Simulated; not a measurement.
# GaN: shifting one sublattice

This session takes GaN and sets out to map the energy as every Ga atom is pushed off its site.

The COD entry's cell or inner coordinates are ideal or old and differ from later refinements, so a difference from it is no clean test against experiment.

Computed with an electronic-structure code (DFT r2SCAN, scalar-relativistic, plane waves, PAW, unless a step's input says otherwise).

1 further run of the same task is left out (set aside as unsound or not needed).

**1. The system as given**

The structure is hexagonal, space group P6_3mc (No. 186). The conventional cell has a = 3.183 Å, b = 3.183 Å, c = 5.184 Å, α = 90.00°, β = 90.00°, γ = 120.00°. Ga (site symmetry 3m) has 4 N at 1.95 Å as nearest neighbours. N (site symmetry 3m) is surrounded by 4 Ga at 1.95 Å.

As a file:

```
CELL_PARAMETERS angstrom
3.18310 0.00000 0.00000
-1.59155 2.75664 0.00000
0.00000 0.00000 5.18360
ATOMIC_POSITIONS crystal
Ga 0.33333 0.66667 0.99911
Ga 0.66667 0.33333 0.49911
N 0.33333 0.66667 0.37589
N 0.66667 0.33333 0.87589
```

It is the result of an earlier relaxation at this level (volume 11.37 Å³/atom; gap on the mesh: 2.35 eV).

**2. Setting up shifting one sublattice**

Every Ga atom is moved by x along the Cartesian unit vector (1.000, 0.000, 0.000); the cell and all other atoms stay fixed. Forces below are components along that vector, summed over the moved atoms.

**3. Point x = -0.300 Å**

input.yaml

```yaml
crystal:
  lattice:
    - [3.1830984331, 0.0, 0.0]
    - [-1.5915492166, 2.7566441058, 0.0]
    - [0.0, 0.0, 5.183596246]
  atoms:
    - { symbol: Ga, position: [0.239085541, 0.6666666667, 0.9991101048] }
    - { symbol: Ga, position: [0.5724188744, 0.3333333333, 0.4991101048] }
    - { symbol: "N", position: [0.3333333333, 0.6666666667, 0.3758898952] }
    - { symbol: "N", position: [0.6666666667, 0.3333333333, 0.8758898952] }
basis:
  ecutwfc: 500
kpoints:
  mp_grid: { grid: [12, 12, 6] }
hamiltonian:
  xc: r2scan
scf:
  occupations: { method: gaussian, width: 0.05 }
output:
  forces: true
  stress: true
  eigenvalues: true
```

Run with:

```console
> dft run input.yaml --threads 1 --pin off --max-ram 2560MiB --backend cpu --events-out ev --progress --plain --runs-dir out
```

**4. x = 0.225 Å**

Changes to input.yaml since step 3:

```diff
@@ -6,4 +6,4 @@
   atoms:
-    - { symbol: Ga, position: [0.239085541, 0.6666666667, 0.9991101048] }
-    - { symbol: Ga, position: [0.5724188744, 0.3333333333, 0.4991101048] }
+    - { symbol: Ga, position: [0.4040191776, 0.6666666667, 0.9991101048] }
+    - { symbol: Ga, position: [0.7373525109, 0.3333333333, 0.4991101048] }
     - { symbol: "N", position: [0.3333333333, 0.6666666667, 0.3758898952] }
```

**5. Point x = -0.150 Å**

Changes to input.yaml since step 4:

```diff
@@ -6,4 +6,4 @@
   atoms:
-    - { symbol: Ga, position: [0.4040191776, 0.6666666667, 0.9991101048] }
-    - { symbol: Ga, position: [0.7373525109, 0.3333333333, 0.4991101048] }
+    - { symbol: Ga, position: [0.2862094372, 0.6666666667, 0.9991101048] }
+    - { symbol: Ga, position: [0.6195427705, 0.3333333333, 0.4991101048] }
     - { symbol: "N", position: [0.3333333333, 0.6666666667, 0.3758898952] }
```

**6. Point x = 0.075 Å**

Changes to input.yaml since step 5:

```diff
@@ -6,4 +6,4 @@
   atoms:
-    - { symbol: Ga, position: [0.2862094372, 0.6666666667, 0.9991101048] }
-    - { symbol: Ga, position: [0.6195427705, 0.3333333333, 0.4991101048] }
+    - { symbol: Ga, position: [0.3568952814, 0.6666666667, 0.9991101048] }
+    - { symbol: Ga, position: [0.6902286147, 0.3333333333, 0.4991101048] }
     - { symbol: "N", position: [0.3333333333, 0.6666666667, 0.3758898952] }
```

(Steps that only read results are left out.)

Q: Predict the outcome of this session.

As calculated:

| quantity | value |
| --- | --- |
| force constant along x, from the points at -0.150, 0 and 0.075 Å | 26.78 eV/Å² for the 2 moved atoms together |

What this shows: The restoring force grows by 26.78 eV/Å per Å near the site for the 2 atoms together, 13.39 on average. The step of 0.15 Å is wide, so anharmonic terms mix in. The undisturbed cell stays the lowest of the sampled points. The gap on the mesh stays between 2.06 and 2.35 eV.

Wall time of the runs with 4 atoms in the input, where recorded: r2SCAN single point (4 runs), 46 to 52 s each on one thread of Arm Neoverse V2; r2SCAN cell relaxation, 1.8 min on one thread of AMD EPYC 7R43 (Zen 3). Each time covers all that its run computed. The hosts were shared with other jobs. The program was a development build.
